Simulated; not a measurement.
# EuAl2Ga2 (I4/mmm): equation of state

An exercise on one series of results from a longer session: the logs are not shown, and one member is left open.

Computed with an electronic-structure code (DFT PBE+U (U_eff = 6 eV on Eu 4f), scalar-relativistic, plane waves, PAW, unless a step's input says otherwise).

These runs use a low cutoff (300 eV) and a coarse mesh on purpose, to show what cheap settings give: their numbers aren't properties of the material.

**The system as given**

It takes space group I4/mmm (No. 139, tetragonal). Conventional cell: a = 4.374 Å, b = 4.374 Å, c = 11.011 Å, α = 90.00°, β = 90.00°, γ = 90.00°. Around Eu (site symmetry 4/mmm) lie 8 Ga at 3.34 Å and 8 Al at 3.52 Å. Around Al (site symmetry -4m2) lie 4 Ga at 2.64 Å. Ga (site symmetry 4mm) is surrounded by 1 Ga at 2.55 Å and 4 Al at 2.64 Å.

As a file:

```
Eu Al Ga
1.0
     4.37431    0.00000    0.00000
     0.00000    4.37431    0.00000
     0.00000    0.00000   11.01092
Eu Al Ga
2 4 4
Direct
  0.00000 0.00000 0.00000
  0.50000 0.50000 0.50000
  0.00000 0.50000 0.25000
  0.50000 0.00000 0.25000
  0.50000 0.00000 0.75000
  0.00000 0.50000 0.75000
  0.00000 0.00000 0.61564
  0.00000 0.00000 0.38436
  0.50000 0.50000 0.11564
  0.50000 0.50000 0.88436
```

An earlier run at PBE+U (U_eff = 6 eV on Eu 4f) left this cell at 21.069 Å³/atom and 0.04 GPa (4×4×2 mesh). The large moments point both ways and cancel.

Volume factors to run: 0.980, 1.020, 0.960, 1.040.

The first run:

File input.yaml:

```yaml
crystal:
  lattice:
    - [4.3449496263, 0.0, 0.0]
    - [0.0, 4.3449496263, 0.0]
    - [0.0, 0.0, 10.9370172763]
  atoms:
    - { symbol: Eu, position: [0.0, 0.0, 0.0], spin: 7.64 }
    - { symbol: Al, position: [0.0, 0.5, 0.250000002] }
    - { symbol: Al, position: [0.5, 0.0, 0.250000002] }
    - { symbol: Ga, position: [0.0, 0.0, 0.6156423789] }
    - { symbol: Ga, position: [0.0, 0.0, 0.3843576211] }
    - { symbol: Eu, position: [0.5, 0.5, 0.5], spin: -7.64 }
    - { symbol: Al, position: [0.5, 1.0, 0.749999998] }
    - { symbol: Al, position: [1.0, 0.5, 0.749999998] }
    - { symbol: Ga, position: [0.5, 0.5, 1.1156423814] }
    - { symbol: Ga, position: [0.5, 0.5, 0.8843576186] }
basis:
  ecutwfc: 300
  ecutrho_ratio: 4
kpoints:
  mp_grid: { grid: [4, 4, 2] }
hamiltonian:
  xc: pbe
  hubbard:
    sites:
      - { species: Eu, l: f, u_eff: 6.0, starting_ns: start.occupation_matrices }
    ns_hold: { iters: 6 }
scf:
  occupations: { method: gaussian, width: 0.05 }
  lower_state_search: "off"
output:
  forces: true
  stress: true
  eigenvalues: true
  populations: true
magnetization:
  spin_polarized: true
relax:
  f_tol: 0.01
  max_steps: 40
  cell: { stress_tol: 0.1, fix: [volume] }
```

start.occupation_matrices holds the open shells' occupation matrices from the neighbouring geometry.

On the command line:

```
$ dft run input.yaml --threads 4 --pin off --max-ram 10240MiB --backend cpu --events-out ev --progress --plain --runs-dir out
```

Steps of the session up to this table: At 0.980 of the relaxed volume; Volume × 1.020; At 0.960 of the relaxed volume; Volume × 1.040.

One of the session's tables, all rows but one given; the rest of the session is left out.

It belongs to the step «Energy and pressure against volume». 

| volume (Å³/atom) | energy (meV/atom) | pressure (GPa) | moment of atom 1 (μB) |
| --- | --- | --- | --- |
| 20.226 | 4.03 | 2.33 | 6.93 |
| 20.648 | ? | ? | ? |
| 21.069 | 0.00 | 0.04 | 6.95 |
| 21.490 | 1.86 | -1.00 | 6.95 |
| 21.912 | 4.45 | -1.96 | 6.96 |

**Question.** Estimate the row for volume (Å³/atom) = 20.648.

Worked estimate for «energy (meV/atom)». A straight line through the neighbours (20.226, 4.03) and (21.069, 0.00) gives 4.03 + (0.00 − 4.03) × (20.648 − 20.226) / (21.069 − 20.226) = 2.01; a parabola fitted to 3 rows on both sides gives 0.72.

**Answer.** energy (meV/atom): 1.39; pressure (GPa): 1.16; moment of atom 1 (μB): 6.94. In «energy (meV/atom)» the line misses by +0.62 and the parabola by -0.67.

Limits of these values: Warnings in the runs' records: filled band counts differ across k points, cutoff below recommended.

Time and hardware: 5 of the runs behind this (inputs of 10 atoms) took 31 to 44 s of wall time each (median 42 s), on 4 threads of Arm Neoverse V1. The hosts were shared, so the times are rough. The program was a development build.
